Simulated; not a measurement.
**BiClO: the band gap up the ladder of functionals**

The task here is to estimate one member of a computed series from the others.

Code: an electronic-structure code. PAW datasets, plane waves. Spin-unpolarised throughout; all numbers are computed.

## Starting point

The cell was relaxed beforehand with r2SCAN.

It is tetragonal, P4/nmm (No. 129); a = 3.894 Å, c = 7.581 Å in the conventional setting, 19.16 Å³ an atom. Near Bi stand 4 O at 2.32 Å and 4 Cl at 3.07 Å; near Cl stand 4 Bi at 3.07 Å and 4 O at 3.26 Å; near O stand 4 Bi at 2.32 Å and 4 Cl at 3.26 Å.

Structure file:

```cif
data_structure
_symmetry_space_group_name_H-M 'P4/nmm:1'
_symmetry_Int_Tables_number 129
_cell_length_a 3.8940
_cell_length_b 3.8940
_cell_length_c 7.5812
_cell_angle_alpha 90.000
_cell_angle_beta 90.000
_cell_angle_gamma 90.000
_cell_volume 114.95
loop_
_atom_site_label
_atom_site_type_symbol
_atom_site_symmetry_multiplicity
_atom_site_Wyckoff_symbol
_atom_site_fract_x
_atom_site_fract_y
_atom_site_fract_z
_atom_site_occupancy
Bi1 Bi 2 c 0.50000 0.00000 0.33431 1
Cl1 Cl 2 c 0.00000 0.50000 0.15556 1
O1 O 2 b 0.00000 0.00000 0.50000 1
```

The first run:

File input.yaml:

```yaml
crystal:
  lattice:
    - [3.8939501846, 0.0, 0.0]
    - [0.0, 3.8939501846, 0.0]
    - [0.0, 0.0, 7.581185824]
  atoms:
    - { symbol: Bi, position: [0.5, 0.0, 0.3343104111] }
    - { symbol: Bi, position: [0.0, 0.5, 0.6656895889] }
    - { symbol: Cl, position: [0.0, 0.5, 0.1555581944] }
    - { symbol: Cl, position: [0.5, 0.0, 0.8444418056] }
    - { symbol: O, position: [0.0, 0.0, 0.5] }
    - { symbol: O, position: [0.5, 0.5, 0.5] }
kpoints:
  mp_grid: { grid: [6, 6, 4] }
  band_path:
    path:
      - [[0.0, 0.0, 0.0], [4.86387469632e-51, 0.5, 0.0], [0.5, 0.5, 0.0], [0.0, 0.0, 0.0], [0.0, 0.0, 0.5], [4.86387469632e-51, 0.5, 0.5], [0.5, 0.5, 0.5], [0.0, 0.0, 0.5]]
      - [[4.86387469632e-51, 0.5, 0.0], [4.86387469632e-51, 0.5, 0.5]]
      - [[0.5, 0.5, 0.0], [0.5, 0.5, 0.5]]
    npoints: 10
hamiltonian:
  xc: pbe
scf:
  occupations: { method: fermi_dirac, width: 0.02 }
  n_extra_bands: 5
output:
  forces: true
  stress: true
  eigenvalues: true
```

The run is started by

```
$ dft run input.yaml --threads 4 --pin off --max-ram 9216MiB --backend cpu --events-out ev --progress --plain --runs-dir out
```

Among the steps run: PBE bands along the symmetry lines; r2SCAN; Single point with HSE06; PBE+SOC; Single point with PBE0; LDA at the same geometry; G0W0 on PBE; DDH-PBE0; r2SCANh.

One table of the session follows, with a row left open; its other results are not shown here.

```
                     level  gap (eV)
                       PBE      2.59
                    r2SCAN      2.99
                     HSE06      3.56
                   PBE+SOC      2.27
                      PBE0      4.25
                       LDA      2.43
G0W0@PBE (343 empty bands)      3.51
G0W0@PBE (630 empty bands)      3.65
                  DDH-PBE0         ?
                   r2SCANh      3.60
```

**Question.** Estimate the row for DDH-PBE0.

As computed: gap (eV): 3.71. In the column «gap (eV)» it lies between G0W0@PBE (630 empty bands) (3.65) and PBE0 (4.25).

Meshes: PBE 6×6×4, r2SCAN 6×6×4, HSE06 4×4×2, PBE+SOC 6×6×4, PBE0 4×4×2, LDA 6×6×4, DDH-PBE0 4×4×2, r2SCANh 4×4×2

The gap runs from 2.27 eV (PBE+SOC) to 4.25 eV (PBE0). PBE reaches 71 % of the G0W0@PBE value, and r2SCAN 82 %. PBE0 lies 0.69 eV above HSE06, which differs from it by screening the long-range exchange. G0W0 here is at a finite number of bands, screening cutoff and k mesh, not at the basis limit.

Limits of these values: Warnings in the runs' records: stress exchange threshold loose, stress scf threshold loose.

Run times: 10 timed runs behind this (inputs of 6 atoms) took 0.91 s to 2.5 min of wall time each (median 17 s), on 4 threads of AMD EPYC 9R45 (Zen 5). Among them: LDA single point, 0.91 s; PBE band structure, 1.1 s; r2SCAN single point, 1.7 s; HSE06 single point, 16 s; PBE0 single point, 18 s; r2SCANh single point, 26 s. Each time covers all that its run computed. The hosts were shared with other jobs. The program was a development build.
